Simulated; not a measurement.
# CuPd (Cmmm): notebook

One crystal, CuPd, is run at these levels: LDA; tasks: single point, equation of state.

Everything below comes from runs of the program. Logs are shortened: lines on timing, memory, paths and dates and some standing lists are left out, and cuts for length are marked.

## (1) The crystal as given

Symmetry: Cmmm, No. 65, orthorhombic system. The conventional cell has a = 3.035 Å, b = 4.394 Å, c = 4.188 Å, α = 90.00°, β = 90.00°, γ = 90.00°. Pd (site symmetry mmm) has 4 Cu at 2.59 Å and 4 Pd at 2.67 Å as nearest neighbours. Cu (site symmetry mmm) has 4 Pd at 2.59 Å and 4 Cu at 2.67 Å as nearest neighbours.

The cell comes from a database or a generator and needn't be the stable form of this composition.

## (2) Single point, LDA, 13.12 Å³/atom (volume scaled by 0.94)

Contents of input.yaml:

```yaml
crystal:
  lattice:
    - [1.4863524516, -2.1521212933, 0.0]
    - [1.4863524516, 2.1521212933, 0.0]
    - [0.0, 0.0, 4.1025056437]
  atoms:
    - { symbol: Pd, position: [0.5, 0.5, 0.5] }
    - { symbol: Cu, position: [0.0, 0.0, 0.0] }
kpoints:
  mp_grid: { grid: [11, 11, 7] }
scf:
  occupations: { method: fermi_dirac, width: 0.05 }
hamiltonian:
  xc: lda
  pseudopotentials: { kind: all_electron, lapw: { basis_error: 0.001 } }
output:
  forces: true
  stress: true
  eigenvalues: true
```

Potentials or basis: all-electron LAPW, scalar-relativistic.

On the command line:

```console
> dft run input.yaml --threads 1 --pin off --max-ram 3072MiB --backend cpu --events-out ev --progress --plain --runs-dir out
```

Log:

```text
Warning: RAYON_NUM_THREADS=1 ignored (pool sized by the plan → 1); use --threads N
LAPW: plane waves up to 9.030 Å⁻¹, error target 1.0e-3 eV per atom; small_component_spin mean_spin; Cu in spheres of 1.250 Å, 19 of its electrons in bands, Dirac shells []; Pd in spheres of 1.283 Å, 28 of its electrons in bands, Dirac shells [] (how accurate: hamiltonian.pseudopotentials.lapw.basis_error, Limitations)
Engine: dft, x86_64-unknown-linux-gnu
Pseudopotentials: kind: all_electron
Pseudopotential: Pd, LAPW, valence charge 28, lapw/all_electron/scalar/gaussian/Pd, Koelling and Harmon's equation, gaussian nucleus
Pseudopotential: Cu, LAPW, valence charge 19, lapw/all_electron/scalar/gaussian/Cu, Koelling and Harmon's equation, gaussian nucleus
Functional definition: SPW92
  exchange = slater_x
  correlation = pw_c
Crystal: 2 atoms, lattice volume = 26.246 Å³
Basis set: ecut = 310.67131287922615 eV, 329 PW (Γ), exchange–correlation at level 2
Bands: 29, of which v1, the nominal top of the filled ones, is band 24 counted from 1 (23 counted from 0)
Symmetry: 8 space group operations
Space group: Cmmm (ITA 65), of the structure as read, at distance tolerance 3.0e-5 Å
k-points: 144 of 847
Non-local potential: Pd, projectors of the file, none
Non-local potential: Cu, projectors of the file, none
Initial density: superposition of atomic densities (chi_scale 0.1, normalization cell, long waves kept (reshape's long-wave potential 0.00 eV rms))
Initial wavefunctions: plane waves of lowest kinetic energy (no species holds an atomic orbital)
Functional: x = slater, c = lda
iter 1 solved again at ethr=4.83e-3 eV; its pass at ethr=1.00e-1 eV (dr2=2.27e0 eV) is discarded
SCF iter   1: F=—  HF=-182145.636400 eV  |F-HF|=—  |Δ(HF+E_count)|=         —  Δρ=7.85e-2  dr2=2.27e0  ethr=4.83e-3  ⟨swp⟩=2.0  Hψ=27381  notcnv=0
preconditioner: auto → Kerker (q_TF=auto, 3.007 Å⁻¹)  [metal: Δε(μ)=0.017 eV  Ē_g=11.331 eV  σ=0.050 eV  W_gap=0.08  n_scr=16 (ndim 8)  ℏωp=33.2 eV  f_vac=0.000  D(μ)=1.79/eV (n_scr^D=22)]
iter 2 solved again at ethr=1.94e-4 eV; its pass at ethr=4.83e-3 eV (dr2=9.10e-2 eV) is discarded
SCF iter   2: F=—  HF=-182144.408548 eV  |F-HF|=—  |Δ(HF+E_count)|=    1.23e0  Δρ=1.69e-2  dr2=9.11e-2  ethr=1.94e-4  ⟨swp⟩=2.0  Hψ=20924  notcnv=0
SCF iter   3: F=—  HF=-182143.536380 eV  |F-HF|=—  |Δ(HF+E_count)|=   8.72e-1  Δρ=1.59e-2  dr2=6.31e-2  ethr=1.94e-4  ⟨swp⟩=2.8  Hψ=12917  notcnv=0
SCF iter   4: F=—  HF=-182143.562175 eV  |F-HF|=—  |Δ(HF+E_count)|=         —  Δρ=1.74e-2  dr2=1.88e-1  ethr=1.34e-4  ⟨swp⟩=2.0  Hψ=11797  notcnv=0
the basis was enlarged: its passes take 152.2 KiB over the memory plan, 1 of 1 planned eigensolver slots
SCF iter   5: F=—  HF=-182143.497375 eV  |F-HF|=—  |Δ(HF+E_count)|=   6.48e-2  Δρ=5.87e-3  dr2=1.82e-2  ethr=1.34e-4  ⟨swp⟩=2.0  Hψ=11649  notcnv=0
SCF iter   6: F=—  HF=-182143.496643 eV  |F-HF|=—  |Δ(HF+E_count)|=   7.32e-4  Δρ=2.39e-3  dr2=3.80e-3  ethr=3.87e-5  ⟨swp⟩=2.0  Hψ=11815  notcnv=0
SCF iter   7: F=—  HF=-182143.495717 eV  |F-HF|=—  |Δ(HF+E_count)|=   9.26e-4  Δρ=8.84e-4  dr2=1.77e-4  ethr=8.08e-6  ⟨swp⟩=2.0  Hψ=11814  notcnv=0
SCF iter   8: F=—  HF=-182143.495568 eV  |F-HF|=—  |Δ(HF+E_count)|=   1.49e-4  Δρ=2.24e-4  dr2=1.10e-5  ethr=3.76e-7  ⟨swp⟩=2.0  Hψ=11808  notcnv=0
SCF iter   9: F=—  HF=-182143.495568 eV  |F-HF|=—  |Δ(HF+E_count)|=   5.21e-7  Δρ=1.51e-4  dr2=1.89e-5  ethr=2.35e-8  ⟨swp⟩=2.0  Hψ=11808  notcnv=0
SCF iter  10: F=—  HF=-182143.495562 eV  |F-HF|=—  |Δ(HF+E_count)|=   5.54e-6  Δρ=2.37e-5  dr2=2.89e-7  ethr=2.35e-8  ⟨swp⟩=2.0  Hψ=11808  notcnv=0
SCF iter  11: F=-182143.495562 eV  HF=-182143.495562 eV  |F-HF|=2.68e-8  |Δ(HF+E_count)|=   7.82e-8  Δρ=9.05e-6  dr2=2.01e-8  ethr=6.15e-10  ⟨swp⟩=2.0  Hψ=11808  notcnv=0
SCF 1 converged in 11 iterations: F = -182143.495562 eV  dr2 = 2.01e-8
SCF converged after 11 iterations
Free energy (F): -182143.495562 eV
Harris-Foulkes:  -182143.495562 eV  (|F-HF|=2.68e-8)
Internal energy: -182143.485709 eV  (E = F + TS)
E sigma→0 (E₀):  -182143.490636 eV
Entropy (-TS):   -0.009853 eV (-4.926 meV/atom)
Fermi energy:    19.049701 eV
--- Per-component energies (eV) ---
  E_band       = -3504.782623
  E_kinetic    = 188840.141828
  E_xc         = -5563.226192
  E_electrostatic = -365420.401346  (all electrons and nuclei)
  E_smearing   = -0.009853  (= −TS)
  E_closure    = 0.000000  (closes the sum)
  E_atoms      = -182133.661849  (free atoms, spherical and without spin; not in F)
  Σ components = -182143.495562   (vs F -182143.495562, Δ=0.00e0)
  Basis errors (estimates in eV, not in F): energy 2.7e-4 per atom: plane waves 2.4e-4 (1.3e-4 summed), levels above the bands 6.5e-115, relativity 3.7e-9, radial functions 2.7e-5, core shells 4.8e-7; eigenvalues (radial functions only) 2.7e-6; not estimated: angular momenta, meshes, grids; target (lapw.basis_error) 1.0e-3; muffin-tin radii Cu 1.250 Å, Pd 1.283 Å
--- Forces (eV/Å), atoms counted from 1 ---
  atom   1  Pd     0.00000000     0.00000000     0.00000000
  atom   2  Cu     0.00000000     0.00000000     0.00000000
  max |Σ_I F_I| component: 5.24e-32 eV/Å
--- Stress (GPa, compression-positive) ---
       -4.580082      -0.000000      -0.000000
       -0.000000      -4.790074       0.000000
       -0.000000       0.000000      -4.431013
  P = ⅓ Tr σ = -4.6004 GPa (-46.004 kbar)
--- Band table (eV; the first three rows and the last of 144) ---
  k-point 0: bands = ["-305.4429", "-305.4278", "-305.4145", "-305.4075", "-305.3986", "-92.0310", "-64.8476", "-49.8725", "-49.8512", "-49.8061", "-30.6136", "-30.5059", "-30.4074", "10.8975", "13.8770", "15.0858", "16.1390", "16.3430", "16.6121", "17.4935", "17.5016", "18.0075", "18.3604", "19.1118", "20.0306", "26.2411", "34.7284", "35.9021", "40.5265"]
  k-point 1: bands = ["-305.4429", "-305.4278", "-305.4145", "-305.4075", "-305.3986", "-92.0310", "-64.8476", "-49.8724", "-49.8512", "-49.8061", "-30.6143", "-30.5060", "-30.4074", "11.1093", "13.8940", "15.1190", "16.2543", "16.3629", "16.5712", "17.4444", "17.4976", "17.9401", "18.3513", "18.9288", "19.1504", "27.4502", "34.9627", "36.3148", "39.9224"]
  k-point 2: bands = ["-305.4429", "-305.4278", "-305.4145", "-305.4075", "-305.3986", "-92.0310", "-64.8477", "-49.8722", "-49.8512", "-49.8061", "-30.6159", "-30.5061", "-30.4073", "11.7176", "13.8576", "15.2009", "16.3933", "16.4716", "16.5845", "17.2868", "17.4887", "17.6608", "17.8028", "18.3309", "18.4512", "29.9915", "35.6314", "37.4626", "38.8634"]
  k-point 143: bands = ["-305.4429", "-305.4278", "-305.4145", "-305.4075", "-305.3986", "-92.0242", "-64.7765", "-49.8741", "-49.8646", "-49.8622", "-30.8788", "-30.6930", "-30.5425", "14.0065", "14.5953", "15.6003", "16.0695", "16.3257", "17.0901", "17.1413", "17.6477", "17.9560", "19.5621", "22.2447", "23.5821", "25.3460", "28.1421", "30.9339", "33.1391"]
```

It took 33 s on 1 thread of Intel Xeon Platinum 8375C at 2.90GHz (Ice Lake), shared host; peak memory 0.64 GiB.

What came out:

| Property | Result |
| --- | --- |
| Free energy | -182143.4956 eV |
| Pressure | -4.6 GPa |
| Band gap on the k mesh | none (metal or under the smearing width) |

## (3) Single point, LDA, 13.40 Å³/atom (volume scaled by 0.96)

input.yaml, as its differences from that of step 2:

```diff
@@ -2,5 +2,5 @@
   lattice:
-    - [1.4863524516, -2.1521212933, 0.0]
-    - [1.4863524516, 2.1521212933, 0.0]
-    - [0.0, 0.0, 4.1025056437]
+    - [1.4968200672, -2.1672775764, 0.0]
+    - [1.4968200672, 2.1672775764, 0.0]
+    - [0.0, 0.0, 4.1313974804]
   atoms:
```

Potentials or basis: all-electron LAPW, scalar-relativistic.

On the command line:

```console
> dft run input.yaml --threads 1 --pin off --max-ram 3072MiB --backend cpu --events-out ev --progress --plain --runs-dir out
```

It took 33 s on 1 thread of Intel Xeon Platinum 8375C at 2.90GHz (Ice Lake), shared host; peak memory 0.64 GiB.

The run converged. Its results:

```
Free energy            : -182143.4733 eV
Pressure               : -8.1 GPa
Band gap on the k mesh : none (metal or under the smearing width)
```

## (4) Single point, LDA, 13.68 Å³/atom (volume scaled by 0.98)

input.yaml, as its differences from that of step 3:

```diff
@@ -2,5 +2,5 @@
   lattice:
-    - [1.4968200672, -2.1672775764, 0.0]
-    - [1.4968200672, 2.1672775764, 0.0]
-    - [0.0, 0.0, 4.1313974804]
+    - [1.5071432905, -2.1822247906, 0.0]
+    - [1.5071432905, 2.1822247906, 0.0]
+    - [0.0, 0.0, 4.1598907772]
   atoms:
```

On the command line:

```console
> dft run input.yaml --threads 1 --pin off --max-ram 3072MiB --backend cpu --events-out ev --progress --plain --runs-dir out
```

It took 34 s on 1 thread of Intel Xeon Platinum 8375C at 2.90GHz (Ice Lake), shared host; peak memory 0.64 GiB.

Results (log left out):

```
Free energy            : -182143.4395 eV
Pressure               : -11.2 GPa
Band gap on the k mesh : none (metal or under the smearing width)
```

## (5) Single point, LDA, 13.96 Å³/atom

input.yaml, as its differences from that of step 4:

```diff
@@ -2,5 +2,5 @@
   lattice:
-    - [1.5071432905, -2.1822247906, 0.0]
-    - [1.5071432905, 2.1822247906, 0.0]
-    - [0.0, 0.0, 4.1598907772]
+    - [1.517327, -2.19697, 0.0]
+    - [1.517327, 2.19697, 0.0]
+    - [0.0, 0.0, 4.187999]
   atoms:
```

On the command line:

```console
> dft run input.yaml --threads 1 --pin off --max-ram 3072MiB --backend cpu --events-out ev --progress --plain --runs-dir out
```

Wall time 35 s (1 thread of Intel Xeon Platinum 8375C at 2.90GHz (Ice Lake), shared host); peak memory 0.64 GiB.

It converged, with:

| Property | Result |
| --- | --- |
| Free energy | -182143.3958 eV |
| Pressure | -13.8 GPa |
| Band gap on the k mesh | none (metal or under the smearing width) |

## (6) Single point, LDA, 14.24 Å³/atom (volume scaled by 1.02)

input.yaml, as its differences from that of step 5:

```diff
@@ -2,5 +2,5 @@
   lattice:
-    - [1.517327, -2.19697, 0.0]
-    - [1.517327, 2.19697, 0.0]
-    - [0.0, 0.0, 4.187999]
+    - [1.527375816, -2.2115198942, 0.0]
+    - [1.527375816, 2.2115198942, 0.0]
+    - [0.0, 0.0, 4.215734901]
   atoms:
```

Potentials or basis: all-electron LAPW, scalar-relativistic.

On the command line:

```console
> dft run input.yaml --threads 1 --pin off --max-ram 3072MiB --backend cpu --events-out ev --progress --plain --runs-dir out
```

Wall time 35 s (1 thread of Intel Xeon Platinum 8375C at 2.90GHz (Ice Lake), shared host); peak memory 0.64 GiB.

It converged, with:

| Item | Value |
| --- | --- |
| Free energy | -182143.3434 eV |
| Pressure | -16.2 GPa |
| Band gap on the k mesh | none (metal or under the smearing width) |

## (7) Single point, LDA, 14.52 Å³/atom (volume scaled by 1.04)

input.yaml, as its differences from that of step 6:

```diff
@@ -2,5 +2,5 @@
   lattice:
-    - [1.527375816, -2.2115198942, 0.0]
-    - [1.527375816, 2.2115198942, 0.0]
-    - [0.0, 0.0, 4.215734901]
+    - [1.5372941187, -2.2258808154, 0.0]
+    - [1.5372941187, 2.2258808154, 0.0]
+    - [0.0, 0.0, 4.24311057]
   atoms:
```

On the command line:

```console
> dft run input.yaml --threads 1 --pin off --max-ram 3072MiB --backend cpu --events-out ev --progress --plain --runs-dir out
```

Run time: 35 s. Hardware: 1 thread of Intel Xeon Platinum 8375C at 2.90GHz (Ice Lake), shared host; peak memory 0.64 GiB.

The run converged. Its results:

```yaml
Free_energy: -182143.2834 eV
Pressure: -18.2 GPa
Band_gap_on_the_k_mesh: none (metal or under the smearing width)
```

## (8) Single point, LDA, 14.80 Å³/atom (volume scaled by 1.06)

input.yaml, as its differences from that of step 7:

```diff
@@ -2,5 +2,5 @@
   lattice:
-    - [1.5372941187, -2.2258808154, 0.0]
-    - [1.5372941187, 2.2258808154, 0.0]
-    - [0.0, 0.0, 4.24311057]
+    - [1.547086065, -2.2400587825, 0.0]
+    - [1.547086065, 2.2400587825, 0.0]
+    - [0.0, 0.0, 4.2701374807]
   atoms:
```

On the command line:

```console
> dft run input.yaml --threads 1 --pin off --max-ram 3072MiB --backend cpu --events-out ev --progress --plain --runs-dir out
```

Wall time 35 s (1 thread of Intel Xeon Platinum 8375C at 2.90GHz (Ice Lake), shared host); peak memory 0.64 GiB.

It converged, with:

- Free energy: -182143.2169 eV
- Pressure: -19.9 GPa
- Band gap on the k mesh: none (metal or under the smearing width)

## (9) Equation of state, LDA

Potentials or basis: all-electron LAPW, scalar-relativistic.

No new run: the results of the series are fitted here.

Results:

```yaml
Equilibrium_volume: "12.81 Å³/atom (rough: see the caveat)"
Bulk_modulus_at_fixed_shape_and_positions: 201 GPa (rough)
```

Energy against volume, from the lowest point:
```csv
volume (Å³/atom),energy (meV/atom)
13.123,0.00
13.402,11.15
13.682,28.02
13.961,49.88
14.240,76.08
14.519,106.06
14.798,139.31
```

Caveat: the minimum lies near or beyond the end of the volumes run; the cell was scaled at fixed shape and fractional positions, which overstates the stiffness of a crystal with free parameters, most of all of layers and chains.
